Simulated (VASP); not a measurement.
TaP:

```xyz
4
Lattice="-1.6625 1.6625 5.7007 1.6625 -1.6625 5.7007 1.6625 1.6625 -5.7007" Properties=species:S:1:pos:R:3 pbc="T T T"
Ta    0.0000    0.0000    8.5463
Ta    1.6625    0.0000    5.6960
P     0.0000    0.0000    1.8974
P     0.0000    1.6625    4.7477
```

The cell is a database's computed one.

Base run:

- Program: VASP 6.6.1
- Functional: PBE
- Potentials or basis: VASP PAW PBE potentials, release 54 (Ta_pv, P)
- Cutoff: 520 eV
- k mesh: 11 × 11 × 11
- Occupations: fermi-dirac, width 0.05 eV
- Spin: no spin polarisation

Its results: pressure 1.8 GPa; largest force 0.012 eV/Å.

Problem. The run is repeated on the same cell with these changes: potentials or basis from VASP PAW PBE potentials, release 54 (Ta_pv, P) to VASP PAW PBE potentials, release 54 (Ta, P); cutoff from 520 eV to 500 eV; further incar settings from ALGO = Normal; EDIFF = 1e-06 to ALGO = Fast; EDIFF = 1e-06; NBANDS = 18; valence electrons from 32 to 20. What comes out?

Solution. Pressure 1.4 GPa; largest force 0.015 eV/Å.

Timing: of two timed runs behind this (PBE band structure; inputs of 4 atoms), the shorter took 4.5 min of wall time and the longer 5.5 min, on one MPI rank of Intel Xeon 6975P-C (Granite Rapids). Launch command: `mpirun -np 1 vasp_std > vasp.out`. The hosts were shared, so the times are rough.
